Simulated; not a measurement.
## SnO₂: Ti on a Sn site

Computed with DFT PBE, scalar-relativistic, plane waves, PAW. (420 eV cutoff, 2×2×2 k-mesh, shifted by half a step, Gaussian smearing of 0.01 eV, collinear spin)

Host crystal, relaxed:

```cif
data_structure
_symmetry_space_group_name_H-M 'P 1'
_symmetry_Int_Tables_number 1
_cell_length_a 4.8265
_cell_length_b 4.8284
_cell_length_c 3.2382
_cell_angle_alpha 90.000
_cell_angle_beta 90.000
_cell_angle_gamma 90.000
_cell_volume 75.46
loop_
_atom_site_label
_atom_site_type_symbol
_atom_site_fract_x
_atom_site_fract_y
_atom_site_fract_z
_atom_site_occupancy
Sn1 Sn 0.50000 0.50000 0.50000 1
Sn2 Sn 0.00000 0.00000 0.00000 1
O1 O 0.30650 0.30666 0.00000 1
O2 O 0.80650 0.19334 0.50000 1
O3 O 0.19350 0.80666 0.50000 1
O4 O 0.69350 0.69334 0.00000 1
```

Supercell of 48 atoms, rows in host cell vectors: 1 -1 -2; 1 1 2; -1 -1 2. Atoms relax at the host's cell, keeping the symmetry that the supercell leaves at the site. The cell is small, so energies carry finite-size errors of tenths of an eV. The host's Kohn–Sham gap is 0.68 eV.

Starting moments were lost in some runs.

Defect: Ti on a Sn site, charge +1.

Command:

```bash
dft run input.yaml --threads 4 --pin off --max-ram 6144MiB --backend cpu --events-out ev --progress --plain --runs-dir out
```

The input:

```yaml
crystal:
  lattice:
    - [4.826516859, -4.828368739, -6.4763336646]
    - [4.826516859, 4.828368739, 6.4763336646]
    - [-4.826516859, -4.828368739, 6.4763336646]
  atoms:
    - { symbol: Ti, position: [0.5, 0.375, 0.375], spin: 2.0 }
    - { symbol: Sn, position: [0.5, 0.6229439434, 0.6229439434] }
    - { symbol: Sn, position: [1.0, 0.375, 0.875] }
    - { symbol: Sn, position: [1.0, 0.6249997005, 0.1249997005] }
    - { symbol: Sn, position: [1.0, 0.875, 0.375] }
    - { symbol: Sn, position: [1.0, 0.1250002995, 0.6250002995] }
    - { symbol: Sn, position: [0.5, 0.875, 0.875] }
    - { symbol: Sn, position: [0.5, 0.1270560566, 0.1270560566] }
    - { symbol: Sn, position: [0.4999993714, 0.0013624723, 0.4995846184] }
    - { symbol: Sn, position: [0.4999993714, 0.250414753, 0.7486368991] }
    - { symbol: Sn, position: [0.0037648977, 0.002638564, 0.0026386406] }
    - { symbol: Sn, position: [0.0037648977, 0.2511262571, 0.2511263337] }
    - { symbol: Sn, position: [-0.0037648977, 0.4988737429, 0.4988736663] }
    - { symbol: Sn, position: [-0.0037648977, 0.747361436, 0.7473613594] }
    - { symbol: Sn, position: [0.5000006286, 0.499585247, 0.0013631009] }
    - { symbol: Sn, position: [0.5000006286, 0.7486375277, 0.2504153816] }
    - { symbol: O, position: [0.4999569525, 0.1626376316, 0.3509479853] }
    - { symbol: O, position: [0.4999569525, 0.3990089672, 0.5873193209] }
    - { symbol: O, position: [1.002398352, 0.1544665123, 0.8479348631] }
    - { symbol: O, position: [1.002398352, 0.4044634889, 0.0979318397] }
    - { symbol: O, position: [0.9975089732, 0.6520215212, 0.3454891463] }
    - { symbol: O, position: [0.9975089732, 0.9020198268, 0.595487452] }
    - { symbol: O, position: [0.4999534314, 0.6523421713, 0.8457804405] }
    - { symbol: O, position: [0.4999534314, 0.9041729909, 0.0976112601] }
    - { symbol: O, position: [0.7970990978, 0.5235337288, 0.523565369] }
    - { symbol: O, position: [0.8063332323, 0.7782679435, 0.7783163576] }
    - { symbol: O, position: [0.3060335448, 0.5299233006, 0.0261102442] }
    - { symbol: O, position: [0.3070786825, 0.7785186237, 0.2785612108] }
    - { symbol: O, position: [0.3060306736, 0.0260565718, 0.5299741018] }
    - { symbol: O, position: [0.3070786825, 0.2785174717, 0.7785600589] }
    - { symbol: O, position: [0.8088694628, 0.029412642, 0.0294568208] }
    - { symbol: O, position: [0.8063332323, 0.2780168747, 0.2780652889] }
    - { symbol: O, position: [0.2029009022, 0.2264662712, 0.226434631] }
    - { symbol: O, position: [0.1936667677, 0.4719831253, 0.4719347111] }
    - { symbol: O, position: [0.6939664552, 0.2200766994, 0.7238897558] }
    - { symbol: O, position: [0.6929213175, 0.4714825283, 0.9714399411] }
    - { symbol: O, position: [0.6939693264, 0.7239434282, 0.2200258982] }
    - { symbol: O, position: [0.6929213175, 0.9714813763, 0.4714387892] }
    - { symbol: O, position: [0.1911305372, 0.720587358, 0.7205431792] }
    - { symbol: O, position: [0.1936667677, 0.9717320565, 0.9716836424] }
    - { symbol: O, position: [0.5000430475, 0.3509910328, 0.1626806791] }
    - { symbol: O, position: [0.5000430475, 0.5873623684, 0.3990520147] }
    - { symbol: O, position: [-0.002398352, 0.3455365111, 0.6520681603] }
    - { symbol: O, position: [-0.002398352, 0.5955334877, 0.9020651369] }
    - { symbol: O, position: [0.0024910268, 0.8479801732, 0.154512548] }
    - { symbol: O, position: [0.0024910268, 0.0979784788, 0.4045108537] }
    - { symbol: O, position: [0.5000465686, 0.8458270091, 0.6523887399] }
    - { symbol: O, position: [0.5000465686, 0.0976578287, 0.9042195595] }
  host:
    lattice:
      - [4.826516859, 0.0, 0.0]
      - [0.0, 4.828368739, 0.0]
      - [0.0, 0.0, 3.2381668323]
    atoms:
      - { symbol: Sn, position: [0.5, 0.5, 0.5] }
      - { symbol: Sn, position: [0.0, 0.0, 0.0] }
      - { symbol: O, position: [0.3064961737, 0.3066617065, 0.0] }
      - { symbol: O, position: [0.8064961737, 0.1933382935, 0.5] }
      - { symbol: O, position: [0.1935038263, 0.8066617065, 0.5] }
      - { symbol: O, position: [0.6935038263, 0.6933382935, 0.0] }
total_charge: 1
basis:
  ecutwfc: 420
  xc_grid: 2
kpoints:
  mp_grid: { grid: [2, 2, 2], shift: [0.5, 0.5, 0.5] }
hamiltonian:
  xc: pbe
scf:
  occupations: { method: gaussian, width: 0.01 }
output:
  forces: true
  stress: false
  eigenvalues: true
  populations: true
  charged_corrections:
    defect_position: [0.5, 0.375, 0.375]
    epsilon: [[14.0283, 0.0, 0.0], [0.0, 14.0284, 0.0], [0.0, 0.0, 10.8953]]
magnetization:
  spin_polarized: true
relax:
  adjacent_minimum: "off"
  f_tol: 0.025
  max_steps: 45
```

From the output:

```
Warning: RAYON_NUM_THREADS=4 ignored (pool sized by the plan → 4); use --threads N
Crystal: 48 atoms, lattice volume = 603.703 Å³
Basis set: ecut = 420 eV, 11809 PW (Γ), exchange–correlation on 128×128×128 points (8 copies of the dense FFT grid, shifted against one another)
Bands: 256, of which v1, the nominal top of the filled ones, is band 207 counted from 1 (206 counted from 0)
Symmetry: 4 space group operations
Space group: C2/m (ITA 12), of the structure as read, at distance tolerance 8.5e-5 Å
k-points: 4 of 8
relax step   1: F+E_penalty+E_count = -111031.48001111 eV  Δ(F+E_penalty+E_count) = +0.000e0 eV  max|allowed force component| = 7.593e-2 eV/Å  Δτ_max = 0.0000 Å
relax step   2: F+E_penalty+E_count = -111031.48172401 eV  Δ(F+E_penalty+E_count) = -1.713e-3 eV  max|allowed force component| = 3.833e-2 eV/Å  Δτ_max = 0.0035 Å
relax step   3: F+E_penalty+E_count = -111031.48200709 eV  Δ(F+E_penalty+E_count) = -2.831e-4 eV  max|allowed force component| = 6.764e-3 eV/Å  Δτ_max = 0.0022 Å
SCF converged after 10 iterations
Free energy (F): -111031.482007 eV
E sigma→0 (E₀):  -111031.482006 eV
Fermi energy:    8.297861 eV
```

The relaxation gained 0.00 eV in 3 steps. The run took roughly 16 core-minutes.